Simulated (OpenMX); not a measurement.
Runs of OpenMX 3.8.5 on SbAs. It takes space group R3m (No. 160, trigonal). Conventional cell: a = 4.065 Å, b = 4.065 Å, c = 11.150 Å, α = 90.00°, β = 90.00°, γ = 120.00°. Sb (site symmetry 3m) is surrounded by 3 As at 2.73 Å. Around As (site symmetry 3m) lie 3 Sb at 2.73 Å. The cell is a database's computed one.

| task | cell | gap on the mesh (eV) | largest force (eV/Å) |
| --- | --- | --- | --- |
| single point | atom 2 moved by [0.0231, 0.0133, 0.0423] A | 0.06 | (a) |
| single point | as given | 0.11 | (b) |
| single point | atom 1 moved by [-0.0231, -0.0133, -0.0423] A | 0.06 | 0.34 |
| single point | atom 2 moved by [-0.0231, -0.0133, -0.0423] A | 0.12 | 0.98 |

Alike in all rows: level PBE; potentials or basis OpenMX 2013 PBE set, Sb7.0-s3p2d2, As7.0-s3p2d2, grid cutoff 700 Ry; no spin polarisation; k mesh 7 × 7 × 7; smearing fermi-dirac 0.05 eV.

Problem. Fill in the values left out.

Solution. (a) 0.33; (b) 0.62.

Caveats: spin-orbit coupling is left out, which moves the levels of the heavy elements; an odd mesh through Γ misses points on the zone boundary, where band edges often lie; the basis of atomic orbitals isn't converged, which shifts pressures, moduli and gaps.

A k mesh can miss the band edges, and the runs leave out spin-orbit coupling on As, Sb.

Run times: 4 timed runs behind this (PBE single point; inputs of 2 atoms) needed 1.7 to 2.1 min of wall time each, on one thread of Intel Xeon Platinum 8488C (Sapphire Rapids). Launch command: `openmx SbAs.dat -nt 1 > SbAs.std`. The hosts were shared with other jobs, which can slow a run.
